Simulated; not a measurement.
CrAgO2:

```
CELL_PARAMETERS angstrom
1.49250 0.86170 6.17000
-1.49250 0.86170 6.17000
0.00000 -1.72339 6.17000
ATOMIC_POSITIONS crystal
Ag 0.00000 0.00000 0.00000
Cr 0.50000 0.50000 0.50000
O 0.88810 0.88810 0.88810
O 0.11190 0.11190 0.11190
```

```yaml
Program: an electronic-structure code
Task: single point
Functional: PBEsol
Potentials_or_basis: all-electron LAPW, scalar-relativistic
Cutoff: 403 eV (chosen from the basis error)
Basis_error_allowed: 0.001 eV/atom
k_mesh: 10 × 10 × 10
Occupations: fermi-dirac, width 0.05 eV
Spin: collinear spin, ferromagnetic start
Starting_moments: "[0.0, 3.0, 0.0, 0.0] μB"
```

On this cell: pressure -3.4 GPa; largest force 0.669 eV/Å; net moment 3.00 μB per cell; site moments Ag +0.03; Cr +2.65; O +0.00 μB; band gap on the k mesh 0.51 eV, indirect (least direct gap 0.83 eV).

The same run follows on a disturbed copy (atoms moved at random, drawn with an rms of 0.05 Å):

```xyz
4
Lattice="1.4925 0.8617 6.1700 -1.4925 0.8617 6.1700 0.0000 -1.7234 6.1700" Properties=species:S:1:pos:R:3 pbc="T T T"
Ag    0.0598   -0.0151   -0.0254
Cr   -0.0068   -0.0278    9.2422
O    -0.0202   -0.0054   16.4364
O    -0.0076    0.0053    2.0403
```

Task: What does the disturbed cell give?

Result: The energy moves by +8.9 meV/atom; pressure -3.7 GPa; largest force 1.040 eV/Å; net moment 3.00 μB per cell; site moments Ag +0.03; Cr +2.65; O +0.00 μB; band gap on the k mesh 0.58 eV, indirect (least direct gap 0.84 eV).

Forces in eV/Å, atoms in the order of the input:
```
Ag  -0.117  0.036  0.198
Cr  -0.130  0.376 -0.111
O    0.187 -0.152 -1.011
O    0.060 -0.261  0.925
```

Stress tensor (GPa, compression positive):
```
-4.68 -0.15  0.46
-0.15 -4.38  0.36
 0.46  0.36 -2.15
```

Caveats: a cell with one magnetic atom can't hold antiferromagnetic order, which such compounds often take.

A k mesh can miss the band edges.

Run times: of two timed runs behind this (PBEsol single point; inputs of 4 atoms), the shorter needed 64 s of wall time and the longer 8.7 min, on 4 threads of Arm Neoverse V2. Launch command: `dft run input.yaml --threads 4 --pin off --max-ram 12288MiB --backend cpu --events-out ev --progress --plain --runs-dir out`. The hosts were shared with other jobs. The program was a development build.
